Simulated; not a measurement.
Crystal: MnGe.

```
Ge Mn
1.0
     4.72500    0.00000    0.00000
     0.00000    4.72500    0.00000
     0.00000    0.00000    4.72500
Ge Mn
4 4
Direct
  0.15764 0.15764 0.15764
  0.65764 0.34236 0.84236
  0.84236 0.65764 0.34236
  0.34236 0.84236 0.65764
  0.86289 0.86289 0.86289
  0.36289 0.63711 0.13711
  0.13711 0.36289 0.63711
  0.63711 0.13711 0.36289
```

The cell is a database's computed one.

```yaml
Program: an electronic-structure code
Task: relaxation of cell and atoms
Functional: LDA
Potentials_or_basis: built-in PAW
Cutoff: "420 eV (not typed: the program's choice for these potentials)"
k_mesh: 6 × 6 × 6
Occupations: fermi-dirac, width 0.05 eV
Spin: collinear spin, ferromagnetic start
Starting_moments: "[0.0, 0.0, 0.0, 0.0, 4.0, 4.0, 4.0, 4.0] μB"
```

At the start: volume 13.19 Å³/atom.

How do energy, volume and symmetry change on relaxing?

It ends after 6 steps and the volume is 12.10 Å³/atom (-8.3 %); space group P2_13 (No. 198, to 0.05 Å); moment 3.81 μB per cell.

The path:
| step | energy change (eV) | largest force (eV/Å) | volume (Å³) |
| --- | --- | --- | --- |
| 1 | 0.0000 | 0.1625 | 105.49 |
| 2 | -0.2821 | 0.3589 | 99.72 |
| 3 | -0.3569 | 0.0693 | 97.10 |
| 4 | -0.3584 | 0.0065 | 96.72 |
| 5 | -0.3584 | 0.0001 | 96.77 |
| 6 | -0.3556 | 0.0003 | 96.77 |

Final structure:
```cif
data_structure
_symmetry_space_group_name_H-M 'P 1'
_symmetry_Int_Tables_number 1
_cell_length_a 4.5910
_cell_length_b 4.5910
_cell_length_c 4.5910
_cell_angle_alpha 90.000
_cell_angle_beta 90.000
_cell_angle_gamma 90.000
_cell_volume 96.77
loop_
_atom_site_label
_atom_site_type_symbol
_atom_site_fract_x
_atom_site_fract_y
_atom_site_fract_z
_atom_site_occupancy
Ge1 Ge 0.15715 0.15715 0.15715 1
Ge2 Ge 0.65715 0.34285 0.84285 1
Ge3 Ge 0.84285 0.65715 0.34285 1
Ge4 Ge 0.34285 0.84285 0.65715 1
Mn1 Mn 0.86438 0.86438 0.86438 1
Mn2 Mn 0.36438 0.63562 0.13562 1
Mn3 Mn 0.13562 0.36438 0.63562 1
Mn4 Mn 0.63562 0.13562 0.36438 1
```

Caveat: the plane-wave basis is chosen anew once the cell has moved, so the energies of steps on either side of that aren't comparable; the PAW data sets come from PBE, with cores solved anew for the run's functional, which leaves a small shift of forces and pressure.

Time and hardware: the LDA cell relaxation behind this (8 atoms in its input) took 2.3 min of wall time on 4 threads of Arm Neoverse V1, with a peak memory of 0.66 GiB. Command: `dft run input.yaml --threads 4 --pin off --max-ram 11264MiB --backend cpu --events-out ev --progress --plain --runs-dir out`. The host was shared, so the time is rough. The program was a development build.
